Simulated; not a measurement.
# Response of LaMg₃ to small distortions

```yaml
crystal:
  lattice:
    - [0.00000, 3.74650, 3.74650]
    - [3.74650, 0.00000, 3.74650]
    - [3.74650, 3.74650, 0.00000]
  atoms:
    - { symbol: La, position: [0.00000, 0.00000, 0.00000] }
    - { symbol: Mg, position: [0.50000, 0.50000, 0.50000] }
    - { symbol: Mg, position: [0.25000, 0.25000, 0.25000] }
    - { symbol: Mg, position: [0.75000, 0.75000, 0.75000] }
```

Atom numbers follow the list: La1, Mg2, Mg3, Mg4.

The cell is COD entry 1522791, as deposited and not checked against the literature; nothing was relaxed. It is an old determination, and later ones may differ.

No spin–orbit coupling, which matters for the heavy atoms here.

All numbers below come from an electronic-structure code, DFT, LDA, all-electron PAW with datasets made for the crystal, scalar-relativistic.

Numerical set-up: a Γ-centred 9×9×9 k mesh, Fermi–Dirac smearing of 0.03 eV, cutoff 240 eV (chosen by the program for this cell), no spin polarisation.

The unchanged cell is at -2.37 GPa.

In a metal, stresses and small energies carry noise from the k mesh.

x, y and z are the Cartesian axes of the cell as listed; fractional coordinates follow a strain, and an engineering shear is twice the off-diagonal strain component.

With equal xy, yz and zx engineering shear strains of -2 %: energy change +4 meV/atom; stress change (xx, yy, zz, yz, xz, xy) 0.05, 0.05, 0.05, 0.86, 0.86, 0.86 GPa, compression positive; change of the force on Mg3 (0.055, 0.055, 0.055) eV/Å.

**Question.** With this change (equal xy, yz and zx engineering shear strains of -1 %), what becomes of the energy and stress and forces?

**Answer.** Energy change under 1 meV/atom; stress change (xx, yy, zz, yz, xz, xy) 0.01, 0.01, 0.01, 0.42, 0.42, 0.42 GPa, compression positive; change of the force on Mg3 (0.027, 0.027, 0.027) eV/Å.

**Question.** With this change (equal xy, yz and zx engineering shear strains of +1 %), what becomes of the energy and stress and forces?

**Answer.** Energy change under 1 meV/atom; stress change (xx, yy, zz, yz, xz, xy) 0.01, 0.01, 0.01, -0.40, -0.40, -0.40 GPa, compression positive; change of the force on Mg4 (0.026, 0.026, 0.026) eV/Å.

**Question.** With this change (equal xy, yz and zx engineering shear strains of +2 %), what becomes of the energy and stress and forces?

**Answer.** Energy change +4 meV/atom; stress change (xx, yy, zz, yz, xz, xy) 0.05, 0.05, 0.05, -0.78, -0.78, -0.78 GPa, compression positive; change of the force on Mg4 (0.051, 0.051, 0.051) eV/Å.

Time and hardware: 5 timed runs behind this (inputs of 4 atoms) needed 26 to 29 s of wall time each (median 27 s), on one thread of Arm Neoverse V1. Launch command: `dft run input.yaml --threads 1 --pin off --max-ram 4096MiB --backend cpu --events-out ev --progress --plain --runs-dir out`. The hosts were shared, so the times are rough. The program was a development build.
